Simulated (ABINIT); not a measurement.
The system is Ti2SnC.

```xyz
8
Lattice="3.1702 0.0000 0.0000 -1.5851 2.7455 0.0000 0.0000 0.0000 13.6952" Properties=species:S:1:pos:R:3 pbc="T T T"
Sn    1.5851    0.9152    3.4238
Sn    0.0000    1.8303   10.2714
Ti    1.5851    0.9152   12.5812
Ti    1.5851    0.9152    7.9616
Ti    0.0000    1.8303    5.7336
Ti    0.0000    1.8303    1.1140
C     0.0000    0.0000    6.8476
C     0.0000    0.0000    0.0000
```

The cell comes from a database or a generator and needn't be the stable form of this composition.

| Property | Result |
| --- | --- |
| Program | ABINIT 10.8.3 (patched build) |
| Task | single point |
| Functional | PBE |
| Potentials or basis | JTH PAW PBE v2.0 |
| Cutoff | 599 eV |
| k mesh | 10 × 10 × 2 |
| Occupations | fermi-dirac, width 0.05 eV |
| Spin | no spin polarisation |

On this cell: pressure 1.5 GPa; largest force 0.088 eV/Å; band gap on the k mesh none (metal or under the smearing width).

The same run follows on a disturbed copy (atoms moved at random, drawn with an rms of 0.05 Å):

```
CELL_PARAMETERS angstrom
3.17017 0.00000 0.00000
-1.58509 2.74545 0.00000
0.00000 0.00000 13.69520
ATOMIC_POSITIONS crystal
Sn 0.66754 0.33177 0.25256
Sn 0.34900 0.66744 0.75255
Ti 0.66915 0.32826 0.91811
Ti 0.66255 0.31131 0.58207
Ti 0.32814 0.65487 0.41879
Ti 0.31967 0.65631 0.08036
C 0.99752 0.00514 0.49990
C 0.99694 0.00267 0.00197
```

Task: What does the disturbed cell give?

Result: The energy (extrapolated to zero smearing) moves by +8.8 meV/atom; pressure 1.7 GPa; largest force 0.943 eV/Å; band gap on the k mesh none (metal or under the smearing width).

Forces on the atoms (eV/Å):
```
Sn  -0.033 -0.043 -0.358
Sn  -0.095 -0.060 -0.324
Ti  -0.220  0.137  0.426
Ti  -0.291  0.582 -0.037
Ti  -0.101  0.339  0.232
Ti   0.169  0.307  0.388
C    0.430 -0.835  0.086
C    0.143 -0.426 -0.414
```

Stress tensor (GPa, compression positive):
```
 1.21 -0.16  0.22
-0.16  1.34  0.42
 0.22  0.42  2.58
```

Of two timed runs behind this (PBE single point; inputs of 8 atoms), the shorter took 81 s of wall time and the longer 6.3 min, on 4 MPI ranks of Arm Neoverse V2. Launch command: `mpirun --bind-to none -np 4 abinit run.abi > log 2>&1`. The hosts were shared with other jobs.
